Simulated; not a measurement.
The system is LaTe.

```
La Te
1.0
     0.00000    3.21800    3.21800
     3.21800    0.00000    3.21800
     3.21800    3.21800    0.00000
La Te
1 1
Direct
  0.00000 0.00000 0.00000
  0.50000 0.50000 0.50000
```

- Program: an electronic-structure code
- Task: relaxation of cell and atoms
- Functional: PBE
- Potentials or basis: built-in PAW
- Cutoff: 420 eV (not typed: the program's choice for these potentials)
- k mesh: 7 × 7 × 7
- Occupations: fermi-dirac, width 0.05 eV
- Spin: no spin polarisation

At the start: volume 33.32 Å³/atom.

Q: How do energy, volume and symmetry change on relaxing?

A: It ends after 4 steps and the volume is 34.18 Å³/atom (+2.6 %); space group Fm-3m (No. 225, to 0.05 Å).

Step by step:
```csv
step,energy change (eV),largest force (eV/Å),volume (Å³)
1,0.0000,0.0000,66.65
2,-0.0035,0.0000,69.49
3,-0.0070,0.0000,68.35
4,-0.0071,0.0000,68.35
```

Final structure:
```cif
data_structure
_symmetry_space_group_name_H-M 'P 1'
_symmetry_Int_Tables_number 1
_cell_length_a 4.5894
_cell_length_b 4.5894
_cell_length_c 4.5894
_cell_angle_alpha 60.000
_cell_angle_beta 60.000
_cell_angle_gamma 60.000
_cell_volume 68.35
loop_
_atom_site_label
_atom_site_type_symbol
_atom_site_fract_x
_atom_site_fract_y
_atom_site_fract_z
_atom_site_occupancy
La1 La 0.00000 0.00000 0.00000 1
Te1 Te 0.50000 0.50000 0.50000 1
```

Caveat: the plane-wave basis is chosen anew once the cell has moved, so the energies of steps on either side of that aren't comparable.

The PBE cell relaxation behind this (2 atoms in its input) took 3.5 s (wall time) on 2 threads of Intel Xeon Platinum 8375C (Ice Lake), with a peak memory of 0.43 GiB. Command: `dft run input.yaml --threads 2 --pin off --max-ram 5632MiB --backend cpu --events-out ev --progress --plain --runs-dir out`. The host was shared, so the time is rough. The program was a development build.
